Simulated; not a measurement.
# Does relaxation matter for the field gradients of HgTe?

Start: a computed structure from the Materials Project (it need not be an observed phase), taken as it stands.

```cif
data_HgTe
_symmetry_space_group_name_H-M 'P3_121'
_symmetry_Int_Tables_number 152
_cell_length_a 4.6554
_cell_length_b 4.6554
_cell_length_c 10.4232
_cell_angle_alpha 90.000
_cell_angle_beta 90.000
_cell_angle_gamma 120.000
loop_
_atom_site_label
_atom_site_type_symbol
_atom_site_symmetry_multiplicity
_atom_site_Wyckoff_symbol
_atom_site_fract_x
_atom_site_fract_y
_atom_site_fract_z
Hg Hg 3 a 0.3161 0.3161 0.0000
Te Te 3 b 0.4856 0.4856 0.5000
```

One atom of each set is listed.

All values are calculated (DFT, r2SCAN, plane waves and PAW, scalar-relativistic, 500 eV cutoff, Γ-centred 8×8×4 k-points, Fermi–Dirac smearing 0.01 eV), not measured.

The largest force at the start is 0.033 eV/Å. Relaxing the ions at fixed cell moves them by 0.011 Å at most (atom 5, Te) and 0.010 Å rms.

```json
{"site": "Hg", "moved (Å)": "0.010", "first shell before": "2 Te at 2.72 Å, angle 168°; also 2 Te at 3.33 Å", "first shell after": "2 Te at 2.71 Å, angle 169°; also 2 Te at 3.34 Å", "V_zz before (10²¹ V/m²)": "-48.2", "η before": "0.08"}
{"site": "Te", "moved (Å)": "0.011", "first shell before": "2 Hg at 2.72 Å, angle 105°; also 2 Hg at 3.33 Å", "first shell after": "2 Hg at 2.71 Å, angle 105°; also 2 Hg at 3.34 Å", "V_zz before (10²¹ V/m²)": "-37.6", "η before": "0.60"}
```

Q: What are V_zz and η after the relaxation?

A: 

| site | V_zz after | η after | change of V_zz |
| --- | --- | --- | --- |
| Hg | -49.2 | 0.07 | -0.95 |
| Te | -38.0 | 0.60 | -0.33 |

The largest change of V_zz is on Hg, from -48.2 to -49.2. In per cent, |V_zz| changes by +2 on Hg, +1 on Te (all sites that start above 0.5).

Spin–orbit coupling is left out, which by the program's warning shifts gradients at and beside heavy atoms such as Hg by some per cent, and by up to a factor of two.

Cost: of two timed runs behind this (inputs of 6 atoms), the shorter took 1.7 min of wall time and the longer 3.4 min, on one thread of Arm Neoverse V2. Launch command: `dft run input.yaml --threads 1 --pin off --max-ram 3072MiB --backend cpu --events-out ev --progress --plain --runs-dir out`. The hosts were shared, and the program was a development build.
